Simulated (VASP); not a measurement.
Na2Se:

```
Na Se
1.0
     0.00000    3.37978    3.37978
     3.37978    0.00000    3.37978
     3.37978    3.37978    0.00000
Na Se
2 1
Direct
  0.25000 0.25000 0.25000
  0.75000 0.75000 0.75000
  0.00000 0.00000 0.00000
```

The cell comes from a database or a generator and needn't be the stable form of this composition.

```yaml
Program: VASP 6.6.1
Task: relaxation of cell and atoms
Functional: PBE
Potentials_or_basis: VASP PAW PBE potentials, release 64 (Na_pv, Se)
Cutoff: 600 eV
k_mesh: 8 × 8 × 8
Occupations: gaussian, width 0.02 eV
Spin: no spin polarisation
```

At the start: pressure 1.1 GPa; volume 25.74 Å³/atom.

**Question.** How do energy, volume and symmetry change on relaxing?

**Answer.** Over 3 steps the energy falls by 3.5 meV/atom and the volume is 26.86 Å³/atom (+4.4 %); space group Fm-3m (No. 225, to 0.05 Å).

Step by step:
| step | energy change (eV) | largest force (eV/Å) | pressure (GPa) | volume (Å³) |
| --- | --- | --- | --- | --- |
| 1 | 0.0000 | 0.0000 | 1.07 | 77.21 |
| 2 | -0.0088 | 0.0000 | 0.41 | 79.15 |
| 3 | -0.0104 | 0.0000 | -0.04 | 80.58 |

Final structure:
```yaml
crystal:
  lattice:
    - [0.00000, 3.42819, 3.42819]
    - [3.42819, 0.00000, 3.42819]
    - [3.42819, 3.42819, 0.00000]
  atoms:
    - { symbol: Na, position: [0.25000, 0.25000, 0.25000] }
    - { symbol: Na, position: [0.75000, 0.75000, 0.75000] }
    - { symbol: Se, position: [0.00000, 0.00000, 0.00000] }
```

Run time: the PBE cell relaxation behind this (3 atoms in its input) took 62 s on one MPI rank of Intel Xeon Platinum 8488C (Sapphire Rapids). Launch command: `mpirun -np 1 vasp_std > vasp.out`. The host was shared with other jobs, which can slow a run.
